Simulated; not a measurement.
An input:

```yaml
crystal:
  lattice:
    - [0.0, 2.5422164298, 2.5422164298]
    - [2.5422164298, 0.0, 2.5422164298]
    - [2.5422164298, 2.5422164298, 0.0]
  atoms:
    - { symbol: Th, position: [0.0, 0.0, 0.0] }
hamiltonian:
  xc: rpbe
  pseudopotentials:
    kind: paw_fr
    paw:
      Th: "pseudopotentials/Th.paw"
basis:
  ecutwfc: 420
  fft_grid_basis: typed
kpoints:
  mp_grid: { grid: [11, 11, 11], shift: [0, 0, 0] }
magnetization:
  noncollinear: true
  spin_orbit: true
scf:
  occupations: { method: fermi_dirac, width: 0.1 }
```

Terminal output

```
Engine: dft, aarch64-unknown-linux-gnu
Pseudopotentials: kind: paw_fr
Pseudopotential: Th, paw_fr, valence charge 12, recommended cutoff 420 eV (normal) 
Functional definition: RPBE
  parameter kappa = 0.804
  parameter beta = 0.06672455060314922
  exchange = rpbe_x(kappa = kappa, mu = beta*pi^2/3)
  correlation = pbe_c(beta = beta)
non-collinear run that drives no moment, with spin-orbit: no starting moment large enough to seed its density (crystal.atoms[].spin), no starting occupations that ask for one, no magnetisation constraint and no magnetic field, so the semilocal B_xc is pinned to zero
Crystal: 1 atoms, lattice volume = 32.860 Å³
Basis set: ecut = 420 eV, 645 PW (Γ)
Bands: 20, of which v1, the nominal top of the filled ones, is band 12 counted from 1 (11 counted from 0)
Symmetry: 48 space group operations + 48 with time reversal
Magnetic group: BNS 225.117 (UNI 1619), of the structure as read, at distance tolerance 3.2e-5 Å
k-points: 56 of 1331
Projection manifold: j_resolved (fully-relativistic pseudo-atomic orbitals)
Non-local potential: Th, projectors of the file, l = 0: 3, l = 1: 4, l = 2: 4, l = 3: 6
PAW form: soft (Blöchl's): semilocal exchange-correlation on the pseudo side does not see the compensation charge
PAW frozen core: Th, regenerated for the run's functional, and the local potential with it (the file was generated under x = pbe(κ = 0.804, μ = 0.2195149727645171), c = pbe(β = 0.06672455060314922))
PAW one-centre angular grid: Th, 590 points (default); XC on 64 Gauss nodes
Initial density: superposition of atomic densities (chi_scale 0.1, normalization cell)
Initial wavefunctions: pseudopotential atomic-orbital guess
Functional: x = rpbe, c = pbe(β = 0.06672455060314922)
SCF iter   1: F=—  HF=-13325.175542 eV  |F-HF|=—  |Δ(HF+E_count)|=         —  Δρ=2.90e-2  dr2=4.27e-1  dr2_m=0.00e0 (ungated)  ethr=3.10e-3  |M|=0.00e0 ∫|m|=0.00e0 μB  |m|>n=0.0e0 m-floor=0.0e0 τ_xc=0.0e0  β_m=0.30  ⟨swp⟩=4.3  Hψ=3072  notcnv=0
SCF iter   2: F=—  HF=-13325.099144 eV  |F-HF|=—  |Δ(HF+E_count)|=   7.64e-2  Δρ=2.18e-2  dr2=2.44e-1  dr2_m=0.00e0 (ungated)  ethr=3.10e-3  |M|=0.00e0 ∫|m|=0.00e0 μB  |m|>n=0.0e0 m-floor=0.0e0 τ_xc=0.0e0  β_m=0.65  ⟨swp⟩=2.2  Hψ=986  notcnv=0
SCF iter   3: F=—  HF=-13324.996321 eV  |F-HF|=—  |Δ(HF+E_count)|=   1.03e-1  Δρ=2.96e-3  dr2=2.53e-3  dr2_m=0.00e0 (ungated)  ethr=2.03e-3  |M|=0.00e0 ∫|m|=0.00e0 μB  |m|>n=0.0e0 m-floor=0.0e0 τ_xc=0.0e0  β_m=0.81  ⟨swp⟩=3.3  Hψ=1306  notcnv=0
SCF iter   4: F=—  HF=-13324.997043 eV  |F-HF|=—  |Δ(HF+E_count)|=   7.22e-4  Δρ=7.49e-4  dr2=3.00e-4  dr2_m=0.00e0 (ungated)  ethr=2.11e-5  |M|=0.00e0 ∫|m|=0.00e0 μB  |m|>n=0.0e0 m-floor=0.0e0 τ_xc=0.0e0  β_m=0.81  ⟨swp⟩=2.0  Hψ=1132  notcnv=0
SCF iter   5: F=—  HF=-13324.996927 eV  |F-HF|=—  |Δ(HF+E_count)|=   1.17e-4  Δρ=6.36e-5  dr2=1.72e-6  dr2_m=0.00e0 (ungated)  ethr=2.50e-6  |M|=0.00e0 ∫|m|=0.00e0 μB  |m|>n=0.0e0 m-floor=0.0e0 τ_xc=0.0e0  β_m=0.87  ⟨swp⟩=2.6  Hψ=918  notcnv=0
SCF iter   6: F=—  HF=-13324.996926 eV  |F-HF|=—  |Δ(HF+E_count)|=   5.35e-7  Δρ=1.16e-5  dr2=7.01e-8  dr2_m=0.00e0 (ungated)  ethr=8.33e-10  |M|=0.00e0 ∫|m|=0.00e0 μB  |m|>n=0.0e0 m-floor=0.0e0 τ_xc=0.0e0  β_m=0.85  ⟨swp⟩=3.0  Hψ=1454  notcnv=0
SCF iter   7: F=-13324.996926 eV  HF=-13324.996926 eV  |F-HF|=2.07e-10  |Δ(HF+E_count)|=   2.25e-8  Δρ=8.55e-7  dr2=3.35e-10  dr2_m=0.00e0 (ungated)  ethr=5.84e-10  |M|=0.00e0 ∫|m|=0.00e0 μB  |m|>n=0.0e0 m-floor=0.0e0 τ_xc=0.0e0  ⟨swp⟩=1.0  Hψ=1741  notcnv=0
SCF 1 converged in 7 iterations: F = -13324.996926 eV  dr2 = 3.35e-10
SCF converged after 7 iterations
Magnetization: |M| = 0.0000 μB,  M = (+0.0000, +0.0000, +0.0000) μB
Absolute magnetization: 0.0000 μB (∫|m|)
  site 0: m = (+0.0000, +0.0000, +0.0000) μB, |m| = 0.0000 μB  (R = 1.48 Å)
Free energy (F): -13324.996926 eV
Harris-Foulkes:  -13324.996926 eV  (|F-HF|=2.07e-10)
Internal energy: -13324.953061 eV  (E = F + TS)
E sigma→0 (E₀):  -13324.974993 eV
Entropy (-TS):   -0.043865 eV (-43.865 meV/atom)
Fermi energy:    15.413888 eV
--- Per-component energies (eV) ---
  E_band       = -6.985054
  E_kinetic    = 227.021489
  E_local      = -328.545456  (includes V_loc(G=0)·N_el)
  E_nonlocal   = 155.422862
  E_hartree    = 81.148561
  E_xc         = -389.862449
  E_vxc        = -176.920127  (∫ρ·V_xc dr)
  E_paw        = -12135.197186  (= ΣΔE_a)
  E_vpaw       = -46.261247  (= ΣTr[D̂ρ^β])
  E_aug_tail   = -0.000001  (compensation charges beyond the density's cutoff)
  E_ewald      = -934.906232
  E_core_change = -0.034649  (= ΣΔE_core)
  E_smearing   = -0.043865  (= −TS)
  E_closure    = 0.000000  (closes the sum)
  Σ components = -13324.996926   (vs F -13324.996926, Δ=0.00e0)
```

Time and hardware: the run behind this took 3 s of wall time on 4 threads (processor not recorded). The program was a development build.
